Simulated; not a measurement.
A (100) slab of TiAl (P4/mmm (No. 123)), 8 planes, outer planes Ti (top) and Al (bottom), with 8 atoms (Ti4Al4) in a surface cell of A = 11.505 Å², as cut from the bulk:

```xyz
8
Lattice="2.8221 0.0000 0.0000 0.0000 4.0768 0.0000 0.0000 0.0000 24.8773" Properties=species:S:1:pos:R:3 pbc="T T T"
Al    1.4110    2.0384    7.5000
Ti    0.0000    0.0000    8.9110
Al    1.4110    2.0384   10.3221
Ti    0.0000    0.0000   11.7331
Al    1.4110    2.0384   13.1442
Ti    0.0000    0.0000   14.5552
Al    1.4110    2.0384   15.9663
Ti    0.0000    0.0000   17.3773
```

Level of theory: DFT PBE, scalar-relativistic, plane waves, PAW. Cutoff 420 eV; k points 12×9×1 on the computed 8-atom cell (Γ-centred); Gaussian smearing, width 0.10 eV; no spin polarisation. The cell repeats along c with a dipole correction in the vacuum.

Against the same 8 atoms in the bulk, the slab as cut lies 2.961 eV higher and the relaxed slab 2.882 eV higher.

Problem. Work out the surface energy before and after relaxation.

Solution. The slab has two faces, so γ = (E_slab − N·E_bulk)/(2A), the mean of both. As cut: 2.961/(2 × 11.505) = 0.1287 eV/Å², and 1 eV/Å² = 16.02 J/m², so γ = 2.06 J/m². Relaxed: 2.882/(2 × 11.505) = 0.1252 eV/Å² = 2.01 J/m². Relaxation recovers 3 % of the cost of cutting.

Problem. What is the ideal work of this cut, per area?

Solution. Griffith's ideal work is 2γ: 4.12 J/m² if the new faces stay rigid, 4.01 J/m² if they relax. One thickness was run, 8 planes, so γ can still shift with it.

Nearly all the cost of this cut lies in the broken bonds, and relaxation returns only 3 % of it. In the fcc-like parent lattice this is an open, ridged face. Separation severs Ti–Al bonds between adjacent planes as well as Ti–Ti and Al–Al contacts along the normal, so atoms below the outermost plane lose neighbours too. The Ti d–Al p hybridisation and the d–d bonding between Ti atoms probably account for much of the energy. Charge redistribution at a metal surface already heals part of the damage with the ions held fixed, which leaves modest gains for their subsequent displacement.

The Ti and Al faces are complementary halves of one cut, so their sum is a well-defined work of separation without any choice of chemical potentials, whereas 2.01 J/m² belongs to neither face alone. The 4.01 J/m² is the reversible part of the fracture energy; the toughness of real TiAl also depends on dislocation and twinning activity at the crack tip, which this work does not measure.

Wall-clock times, where recorded: PBE cell relaxation (2 atoms), 11 s on one thread of AMD EPYC 9R45 (Zen 5); PBE single point (2 runs, 2 to 8 atoms), 8.5 s to 1.7 min each on one thread of Intel Xeon at 2.5 GHz (Skylake/Cascade Lake); PBE relaxation (8 atoms), 5.3 min on one thread of Intel Xeon at 2.5 GHz (Skylake/Cascade Lake). Launch command: `dft run input.yaml --threads 1 --pin off --max-ram 2560MiB --backend cpu --events-out ev --progress --plain --runs-dir out`. This isn't a like-for-like benchmark. The hosts were shared with other jobs. The program was a development build.
